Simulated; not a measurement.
# Fe (Im-3m): notebook

The runs below take Fe through single point, equation of state, with LDA.

All numbers are computed with an electronic-structure code; they aren't measurements. Logs are shortened: lines on timing, memory, paths and dates and some standing lists are left out, and cuts for length are marked.

## Step 1: Starting point

The structure is cubic, space group Im-3m (No. 229). The conventional cell has a = 2.886 Å, b = 2.886 Å, c = 2.886 Å, α = 90.00°, β = 90.00°, γ = 90.00°. Fe (site symmetry m-3m) has 8 Fe at 2.50 Å as nearest neighbours.

## Step 2: Single point, LDA, collinear spin, ferromagnetic start, 11.30 Å³/atom (volume scaled by 0.94)

The input, input.yaml:

```yaml
crystal:
  lattice:
    - [-1.4135427549, 1.4135427549, 1.4135427549]
    - [1.4135427549, -1.4135427549, 1.4135427549]
    - [1.4135427549, 1.4135427549, -1.4135427549]
  atoms:
    - { symbol: Fe, position: [0.0, 0.0, 0.0], spin: 3.0 }
kpoints:
  mp_grid: { grid: [13, 13, 13] }
scf:
  occupations: { method: fermi_dirac, width: 0.05 }
hamiltonian:
  xc: lda
  pseudopotentials: { kind: all_electron, lapw: { basis_error: 0.001 } }
magnetization:
  spin_polarized: true
output:
  forces: true
  stress: true
  eigenvalues: true
```

Potentials or basis: all-electron LAPW, scalar-relativistic.

Started as:

```bash
dft run input.yaml --threads 2 --pin off --max-ram 6144MiB --backend cpu --events-out ev --progress --plain --runs-dir out
```

The log of the run:

```text
Warning: RAYON_NUM_THREADS=2 ignored (pool sized by the plan → 2); use --threads N
LAPW: plane waves up to 9.128 Å⁻¹, error target 1.0e-3 eV per atom; small_component_spin mean_spin; Fe in spheres of 1.224 Å, 16 of its electrons in bands, Dirac shells [] (how accurate: hamiltonian.pseudopotentials.lapw.basis_error, Limitations)
Engine: dft, aarch64-unknown-linux-gnu
Pseudopotentials: kind: all_electron
Pseudopotential: Fe, LAPW, valence charge 16, lapw/all_electron/scalar/gaussian/Fe, Koelling and Harmon's equation, gaussian nucleus
Functional definition: SPW92
  exchange = slater_x
  correlation = pw_c
Crystal: 1 atoms, lattice volume = 11.298 Å³
Basis set: ecut = 317.45656855530495 eV, 141 PW (Γ), exchange–correlation at level 2
Bands: 14, of which v1, the nominal top of the filled ones, is band 8 counted from 1 (7 counted from 0)
Symmetry: 48 space group operations
Space group: Im-3m (ITA 229), of the structure as read, at distance tolerance 2.2e-5 Å
Magnetic group: BNS 229.140 (UNI 1642), of the structure as read, at distance tolerance 2.2e-5 Å
k-points: 84 of 2197
Non-local potential: Fe, projectors of the file, none
Initial density: superposition of atomic densities (chi_scale 0.1, normalization cell)
Starting moments: Σ|m| = 3 μB on 1 of 1 site
Initial wavefunctions: plane waves of lowest kinetic energy (no species holds an atomic orbital)
Functional: x = slater, c = lda
iter 1 solved again at ethr=3.27e-5 eV; its pass at ethr=1.00e-1 eV (dr2=5.22e-3 eV) is discarded
SCF iter   1: F=—  HF=-34573.574930 eV  |F-HF|=—  |Δ(HF+E_count)|=         —  Δρ=4.07e-2 (↑4.07e-2 ↓3.83e-2)  dr2=5.31e-3  dr2_m=1.58e-1  M=2.166 μB ∫|m|=2.182 μB  β_m=0.30  ethr=3.27e-5  ⟨swp⟩=3.4  Hψ=18182  notcnv=0
Mixer restart at iter 1: flushing history
preconditioner: auto → none  [metal: Δε(μ)=0.007 eV  Ē_g=15.157 eV  σ=0.050 eV  W_gap=0.03  n_scr=0 (ndim 8)  ℏωp=31.2 eV  f_vac=0.000  D(μ)=1.34/eV (n_scr^D=18)]
SCF iter   2: F=—  HF=-34573.578481 eV  |F-HF|=—  |Δ(HF+E_count)|=   3.55e-3  Δρ=2.70e-2 (↑2.70e-2 ↓2.66e-2)  dr2=1.07e-3  dr2_m=7.38e-2  M=2.176 μB ∫|m|=2.201 μB  β_m=0.54  ethr=3.27e-5  ⟨swp⟩=2.3  Hψ=6507  notcnv=0
SCF iter   3: F=—  HF=-34573.626010 eV  |F-HF|=—  |Δ(HF+E_count)|=   4.75e-2  Δρ=1.15e-2 (↑1.15e-2 ↓9.10e-3)  dr2=3.18e-3  dr2_m=9.65e-3  M=2.076 μB ∫|m|=2.122 μB  β_m=0.46  ethr=6.68e-6  ⟨swp⟩=3.0  Hψ=7570  notcnv=0
iter 4 solved again at ethr=1.29e-7 eV; its pass at ethr=6.68e-6 eV (dr2=2.07e-5 eV) is discarded
SCF iter   4: F=—  HF=-34573.607935 eV  |F-HF|=—  |Δ(HF+E_count)|=   1.81e-2  Δρ=1.00e-3 (↑9.67e-4 ↓1.00e-3)  dr2=2.07e-5  dr2_m=9.20e-5  M=2.093 μB ∫|m|=2.152 μB  β_m=0.73  ethr=1.29e-7  ⟨swp⟩=2.1  Hψ=11268  notcnv=0
SCF iter   5: F=—  HF=-34573.608613 eV  |F-HF|=—  |Δ(HF+E_count)|=         —  Δρ=2.40e-4 (↑2.06e-4 ↓2.40e-4)  dr2=3.10e-7  dr2_m=5.06e-6  M=2.092 μB ∫|m|=2.154 μB  β_m=0.87  ethr=1.29e-7  ⟨swp⟩=2.7  Hψ=6192  notcnv=0
the basis was enlarged: its passes take 711.4 KiB over the memory plan, 2 of 2 planned eigensolver slots
SCF iter   6: F=—  HF=-34573.608652 eV  |F-HF|=—  |Δ(HF+E_count)|=   3.94e-5  Δρ=5.77e-5 (↑5.41e-5 ↓5.77e-5)  dr2=1.42e-8  dr2_m=3.16e-7  M=2.091 μB ∫|m|=2.154 μB  β_m=0.86  ethr=1.94e-9  ⟨swp⟩=3.0  Hψ=6660  notcnv=0
SCF iter   7: F=—  HF=-34573.608652 eV  |F-HF|=—  |Δ(HF+E_count)|=   5.95e-7  Δρ=8.22e-6 (↑8.22e-6 ↓6.73e-6)  dr2=3.40e-10  dr2_m=5.70e-9  M=2.091 μB ∫|m|=2.154 μB  β_m=0.93  ethr=8.90e-11  ⟨swp⟩=3.0  Hψ=6637  notcnv=0
SCF iter   8: F=-34573.608652 eV  HF=-34573.608652 eV  |F-HF|=2.11e-10  |Δ(HF+E_count)|=   9.59e-8  Δρ=1.90e-6 (↑1.48e-6 ↓1.90e-6)  dr2=5.27e-11  dr2_m=2.79e-10  M=2.091 μB ∫|m|=2.154 μB  ethr=2.12e-12  ⟨swp⟩=2.9  Hψ=6318  notcnv=0
SCF 1 converged in 8 iterations: F = -34573.608652 eV  dr2 = 5.27e-11
SCF converged after 8 iterations
Magnetization: 2.0913 μB (9.0456 up, 6.9544 down)
Absolute magnetization: 2.1542 μB (∫|ρ↑−ρ↓|)
Spin contamination: 0.0228 ħ² per cell (⟨S²⟩ above its minimum at these occupations)
Per-site moments (μB) at R_I (Å): [(2.1219373161561244, 1.2241639168373726)]
Free energy (F): -34573.608652 eV
Harris-Foulkes:  -34573.608652 eV  (|F-HF|=2.11e-10)
Internal energy: -34573.599249 eV  (E = F + TS)
E sigma→0 (E₀):  -34573.603950 eV
Entropy (-TS):   -0.009403 eV (-9.403 meV/atom)
Fermi energy:    18.445509 eV
--- Per-component energies (eV) ---
  E_band       = -210.356202
  E_kinetic    = 35030.186316
  E_xc         = -1460.636586
  E_electrostatic = -68143.148979  (all electrons and nuclei)
  E_smearing   = -0.009403  (= −TS)
  E_closure    = 0.000000  (closes the sum)
  E_atoms      = -34563.488450  (free atoms, spherical and without spin; not in F)
  Σ components = -34573.608652   (vs F -34573.608652, Δ=0.00e0)
  Basis errors (estimates in eV, not in F): energy 2.8e-4 per atom: plane waves 2.4e-4 (1.2e-4 summed), levels above the bands 4.8e-185, relativity 4.2e-9, radial functions 4.5e-5, core shells 6.9e-9; eigenvalues (radial functions only) 3.4e-5; not estimated: angular momenta, meshes, grids; target (lapw.basis_error) 1.0e-3; muffin-tin radii Fe 1.224 Å
--- Forces (eV/Å), atoms counted from 1 ---
  atom   1  Fe     0.00000000    -0.00000000    -0.00000000
  max |Σ_I F_I| component: 5.75e-31 eV/Å
--- Stress (GPa, compression-positive) ---
      -17.731710       0.000000       0.000000
        0.000000     -17.731710      -0.000000
        0.000000      -0.000000     -17.731710
  P = ⅓ Tr σ = -17.7317 GPa (-177.317 kbar)
--- Band table (eV; the first three rows and the last of 168) ---
  k-point 0 ↑: bands = ["-68.8360", "-35.0074", "-35.0074", "-35.0074", "9.7765", "16.1114", "16.1114", "16.1114", "17.4693", "17.4693", "42.7101", "42.7101", "42.7101", "48.3530"]
  k-point 1 ↑: bands = ["-68.8312", "-35.0328", "-35.0158", "-35.0074", "10.0225", "16.0423", "16.1042", "16.2459", "17.4012", "17.4747", "41.3795", "42.4122", "42.6100", "47.4575"]
  k-point 2 ↑: bands = ["-68.8177", "-35.1030", "-35.0391", "-35.0073", "10.7297", "15.8544", "16.0510", "16.6307", "17.2801", "17.4932", "38.4459", "41.2829", "42.3834", "45.3351"]
  k-point 83 ↓: bands = ["-66.2878", "-33.0138", "-33.0091", "-33.0091", "15.2007", "15.2143", "20.5061", "20.5061", "20.6022", "27.8674", "28.8491", "28.8491", "35.3299", "35.7952"]
```

Wall time 6.4 s (2 threads of Arm Neoverse V1, shared host); peak memory 0.34 GiB.

What came out:

```yaml
Free_energy: -34573.6087 eV
Pressure: -17.7 GPa
Band_gap_on_the_k_mesh: none (metal or under the smearing width)
Net_moment: 2.09 μB per cell
Absolute_moment: 2.15 μB per cell
Site_moments: Fe +2.12 μB
```

## Step 3: Single point, LDA, collinear spin, ferromagnetic start, 11.54 Å³/atom (volume scaled by 0.96)

Changes to input.yaml since step 2:

```diff
@@ -2,5 +2,5 @@
   lattice:
-    - [-1.4135427549, 1.4135427549, 1.4135427549]
-    - [1.4135427549, -1.4135427549, 1.4135427549]
-    - [1.4135427549, 1.4135427549, -1.4135427549]
+    - [-1.4234976093, 1.4234976093, 1.4234976093]
+    - [1.4234976093, -1.4234976093, 1.4234976093]
+    - [1.4234976093, 1.4234976093, -1.4234976093]
   atoms:
```

Potentials or basis: all-electron LAPW, scalar-relativistic.

Started as:

```bash
dft run input.yaml --threads 2 --pin off --max-ram 6144MiB --backend cpu --events-out ev --progress --plain --runs-dir out
```

It took 6.3 s on 2 threads of Arm Neoverse V1, shared host; peak memory 0.34 GiB.

The run converged. Its results:

| Item | Value |
| --- | --- |
| Free energy | -34573.5795 eV |
| Pressure | -21.0 GPa |
| Band gap on the k mesh | none (metal or under the smearing width) |
| Net moment | 2.12 μB per cell |
| Absolute moment | 2.19 μB per cell |
| Site moments | Fe +2.16 μB |

## Step 4: Single point, LDA, collinear spin, ferromagnetic start, 11.78 Å³/atom (volume scaled by 0.98)

Changes to input.yaml since step 3:

```diff
@@ -2,5 +2,5 @@
   lattice:
-    - [-1.4234976093, 1.4234976093, 1.4234976093]
-    - [1.4234976093, -1.4234976093, 1.4234976093]
-    - [1.4234976093, 1.4234976093, -1.4234976093]
+    - [-1.4333151444, 1.4333151444, 1.4333151444]
+    - [1.4333151444, -1.4333151444, 1.4333151444]
+    - [1.4333151444, 1.4333151444, -1.4333151444]
   atoms:
```

Started as:

```bash
dft run input.yaml --threads 2 --pin off --max-ram 6144MiB --backend cpu --events-out ev --progress --plain --runs-dir out
```

Wall time 6.7 s (2 threads of Arm Neoverse V1, shared host); peak memory 0.34 GiB.

It converged, with:

* Free energy: -34573.5458 eV
* Pressure: -23.8 GPa
* Band gap on the k mesh: none (metal or under the smearing width)
* Net moment: 2.16 μB per cell
* Absolute moment: 2.23 μB per cell
* Site moments: Fe +2.19 μB

## Step 5: Single point, LDA, collinear spin, ferromagnetic start, 12.02 Å³/atom

Changes to input.yaml since step 4:

```diff
@@ -2,5 +2,5 @@
   lattice:
-    - [-1.4333151444, 1.4333151444, 1.4333151444]
-    - [1.4333151444, -1.4333151444, 1.4333151444]
-    - [1.4333151444, 1.4333151444, -1.4333151444]
+    - [-1.443, 1.443, 1.443]
+    - [1.443, -1.443, 1.443]
+    - [1.443, 1.443, -1.443]
   atoms:
```

Started as:

```bash
dft run input.yaml --threads 2 --pin off --max-ram 6144MiB --backend cpu --events-out ev --progress --plain --runs-dir out
```

Run time: 6.8 s. Hardware: 2 threads of Arm Neoverse V1, shared host; peak memory 0.34 GiB.

Results (log left out):

```yaml
Free_energy: -34573.5083 eV
Pressure: -26.1 GPa
Band_gap_on_the_k_mesh: none (metal or under the smearing width)
Net_moment: 2.20 μB per cell
Absolute_moment: 2.28 μB per cell
Site_moments: Fe +2.24 μB
```

## Step 6: Single point, LDA, collinear spin, ferromagnetic start, 12.26 Å³/atom (volume scaled by 1.02)

Changes to input.yaml since step 5:

```diff
@@ -2,5 +2,5 @@
   lattice:
-    - [-1.443, 1.443, 1.443]
-    - [1.443, -1.443, 1.443]
-    - [1.443, 1.443, -1.443]
+    - [-1.4525565699, 1.4525565699, 1.4525565699]
+    - [1.4525565699, -1.4525565699, 1.4525565699]
+    - [1.4525565699, 1.4525565699, -1.4525565699]
   atoms:
```

Potentials or basis: all-electron LAPW, scalar-relativistic.

Started as:

```bash
dft run input.yaml --threads 2 --pin off --max-ram 6144MiB --backend cpu --events-out ev --progress --plain --runs-dir out
```

It took 6.9 s on 2 threads of Arm Neoverse V1, shared host; peak memory 0.34 GiB.

Results (log left out):

```
Free energy            : -34573.4680 eV
Pressure               : -27.6 GPa
Band gap on the k mesh : none (metal or under the smearing width)
Net moment             : 2.26 μB per cell
Absolute moment        : 2.34 μB per cell
Site moments           : Fe +2.30 μB
```

## Step 7: Single point, LDA, collinear spin, ferromagnetic start, 12.50 Å³/atom (volume scaled by 1.04)

Changes to input.yaml since step 6:

```diff
@@ -2,5 +2,5 @@
   lattice:
-    - [-1.4525565699, 1.4525565699, 1.4525565699]
-    - [1.4525565699, -1.4525565699, 1.4525565699]
-    - [1.4525565699, 1.4525565699, -1.4525565699]
+    - [-1.4619890197, 1.4619890197, 1.4619890197]
+    - [1.4619890197, -1.4619890197, 1.4619890197]
+    - [1.4619890197, 1.4619890197, -1.4619890197]
   atoms:
```

Started as:

```bash
dft run input.yaml --threads 2 --pin off --max-ram 6144MiB --backend cpu --events-out ev --progress --plain --runs-dir out
```

Run time: 6.4 s. Hardware: 2 threads of Arm Neoverse V1, shared host; peak memory 0.34 GiB.

Results (log left out):

| Property | Result |
| --- | --- |
| Free energy | -34573.4256 eV |
| Pressure | -28.8 GPa |
| Band gap on the k mesh | none (metal or under the smearing width) |
| Net moment | 2.33 μB per cell |
| Absolute moment | 2.41 μB per cell |
| Site moments | Fe +2.37 μB |

## Step 8: Single point, LDA, collinear spin, ferromagnetic start, 12.74 Å³/atom (volume scaled by 1.06)

Changes to input.yaml since step 7:

```diff
@@ -2,5 +2,5 @@
   lattice:
-    - [-1.4619890197, 1.4619890197, 1.4619890197]
-    - [1.4619890197, -1.4619890197, 1.4619890197]
-    - [1.4619890197, 1.4619890197, -1.4619890197]
+    - [-1.4713013028, 1.4713013028, 1.4713013028]
+    - [1.4713013028, -1.4713013028, 1.4713013028]
+    - [1.4713013028, 1.4713013028, -1.4713013028]
   atoms:
```

Started as:

```bash
dft run input.yaml --threads 2 --pin off --max-ram 6144MiB --backend cpu --events-out ev --progress --plain --runs-dir out
```

Run time: 6.4 s. Hardware: 2 threads of Arm Neoverse V1, shared host; peak memory 0.34 GiB.

The run converged. Its results:

```
Free energy            : -34573.3817 eV
Pressure               : -29.8 GPa
Band gap on the k mesh : none (metal or under the smearing width)
Net moment             : 2.39 μB per cell
Absolute moment        : 2.47 μB per cell
Site moments           : Fe +2.43 μB
```

## Step 9: Equation of state, LDA, collinear spin, ferromagnetic start

Potentials or basis: all-electron LAPW, scalar-relativistic.

This step only gathers the single runs of the series.

Results:

```
Equilibrium volume : 10.53 Å³/atom (rough: see the caveat)
Bulk modulus       : 324 GPa (rough)
```

Energy against volume, from the lowest point:
```
volume (Å³/atom)  energy (meV/atom)
          11.298               0.00
          11.538              29.12
          11.778              62.81
          12.019             100.30
          12.259             140.64
          12.499             183.02
          12.740             226.99
```

Caveat: the fit is doubtful: noisy points or a state that changes with volume; the minimum lies near or beyond the end of the volumes run.
